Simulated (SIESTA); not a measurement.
Set up this calculation in SIESTA 5.4.2, as the native input.

```
Task                : single point
Functional          : PBEsol
Potentials or basis : PseudoDojo 0.4 standard (PBEsol files)
Basis               : DZP (energy shift 0.003 Ry; two zetas on semicore shells)
Grid cutoff         : 800 Ry
Energy shift        : 0.003 Ry
k mesh              : 10 × 10 × 8
Occupations         : fermi-dirac, width 0.05 eV
Spin                : no spin polarisation
```

Crystal: NbB2.

```xyz
3
Lattice="3.0860 0.0000 0.0000 -1.5430 2.6726 0.0000 0.0000 0.0000 3.3060" Properties=species:S:1:pos:R:3 pbc="T T T"
Nb    0.0000    0.0000    0.0000
B     1.5430    0.8909    1.6530
B     0.0000    1.7817    1.6530
```

These files were run (other wordings do the same):

NbB2.fdf

```
SystemName                      NbB2
SystemLabel                     NbB2
NumberOfSpecies                 2
NumberOfAtoms                   3
%block ChemicalSpeciesLabel
  1  41 Nb
  2   5 B
%endblock ChemicalSpeciesLabel

LatticeConstant                 1.0 Ang
%block LatticeVectors
     3.0860000000     0.0000000000     0.0000000000
    -1.5430000000     2.6725543961     0.0000000000
     0.0000000000     0.0000000000     3.3060000000
%endblock LatticeVectors
AtomicCoordinatesFormat         Fractional
%block AtomicCoordinatesAndAtomicSpecies
     0.0000000000     0.0000000000     0.0000000000  1  Nb
     0.6666666667     0.3333333333     0.5000000000  2  B
     0.3333333333     0.6666666667     0.5000000000  2  B
%endblock AtomicCoordinatesAndAtomicSpecies

%block kgrid.MonkhorstPack
   10   0   0  0.0
    0  10   0  0.0
    0   0   8  0.0
%endblock kgrid.MonkhorstPack
XC.Functional                   GGA
XC.Authors                      PBEsol
PAO.BasisSize                   DZP
PAO.EnergyShift                 0.003 Ry
Mesh.Cutoff                     800 Ry
OccupationFunction              FD
ElectronicTemperature           0.05 eV
MaxSCFIterations                120
SCF.MustConverge                false
SCF.Mixer.Method                Pulay
SCF.Mixer.Weight                0.25
SCF.Mixer.History               8
SCF.DM.Tolerance                5.0e-05
SCF.H.Tolerance                 1.0e-03 eV
WriteForces                     true
Charge.Mulliken                 end
Charge.Hirshfeld                end
Charge.Voronoi                  end
SaveRho                         true
SaveElectrostaticPotential      true
%block PAO.Basis
  Nb 5
  n=4 0 2
    3.366 0.000
  n=5 0 2
    9.113 0.000
  n=4 1 2
    3.905 0.000
  n=5 1 1
    9.113
  n=4 2 2
    7.312 0.000
%endblock PAO.Basis
```

Potentials or basis: PseudoDojo 0.4 standard (PBEsol files), DZP (energy shift 0.003 Ry; two zetas on semicore shells).

Launch:

```bash
$ siesta < NbB2.fdf > NbB2.out 2>&1
```

It gave:

* Pressure: 2.8 GPa
* Band gap on the k mesh: none (metal or under the smearing width)
* Hirshfeld charges: Nb +0.42; B -0.21 e
* Voronoi charges: Nb +0.59; B -0.30 e

Caveat: Mulliken charges of long-ranged orbitals can have an unphysical sign; the basis of atomic orbitals isn't converged, which shifts pressures, moduli and gaps.

Wall time 2.3 min on 1 thread of AMD EPYC 9R45 96-Core Processor (Zen 5), with other jobs on the host, peak memory 0.46 GiB.
